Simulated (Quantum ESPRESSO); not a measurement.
Runs of Quantum ESPRESSO 7.5 on ScF3. Symmetry: Pm-3m, No. 221, cubic system. Conventional cell: a = 4.012 Å, b = 4.012 Å, c = 4.012 Å, α = 90.00°, β = 90.00°, γ = 90.00°. Around Sc (site symmetry m-3m) lie 6 F at 2.01 Å. F (site symmetry 4/mmm) has 2 Sc at 2.01 Å as nearest neighbours. 

```tsv
task	level	potentials or basis	U	cell	k mesh	cutoff (eV)	start of the occupations	hubbard projectors	mixing beta	q mesh	form of the LDA correlation	gap on the mesh (eV)	pressure (GPa)
Hubbard U by linear response	PBEsol+U	PseudoDojo 0.4.1 SR PBEsol standard	Sc d U = 0.0001 eV	as given	4 × 4 × 4	1143	default	ortho-atomic	0.3	2 × 2 × 2	-	(a)	0.3
phonons	LDA	PseudoDojo 0.4.1 SR LDA standard	-	relaxed	4 × 4 × 4, shifted	1143	-	-	0.5	-	PW92	-	0.0
phonons	LDA	GBRV 1.5 LDA	-	relaxed	4 × 4 × 4, shifted	612	-	-	0.5	-	PZ81	-	0.0
band structure	LDA	PseudoDojo 0.4.1 SR LDA standard	-	as given	7 × 7 × 7	1143	-	-	0.5	-	PW92	6.27	-3.2
band structure	PBEsol	PseudoDojo 0.4.1 SR PBEsol standard	-	as given	7 × 7 × 7	1143	-	-	0.5	-	-	6.35	0.3
```

Alike in all rows: no spin polarisation; smearing fermi-dirac 0.05 eV.

Fill in the values left out.

(a) 6.31.

A k mesh can miss the band edges.

Not every run made on this cell is shown here.

Run times: 5 timed runs behind this needed 1.8 to 5.9 min of wall time each (median 2.7 min), on one thread of various Arm Neoverse and Intel Xeon processors. Of these: PBEsol band structure (4 atoms), 1.8 min; LDA band structure (4 atoms), 1.9 min; LDA phonon run (2 runs), 2.7 to 4.1 min each. This isn't a like-for-like benchmark. The hosts were shared with other jobs, which can slow a run.
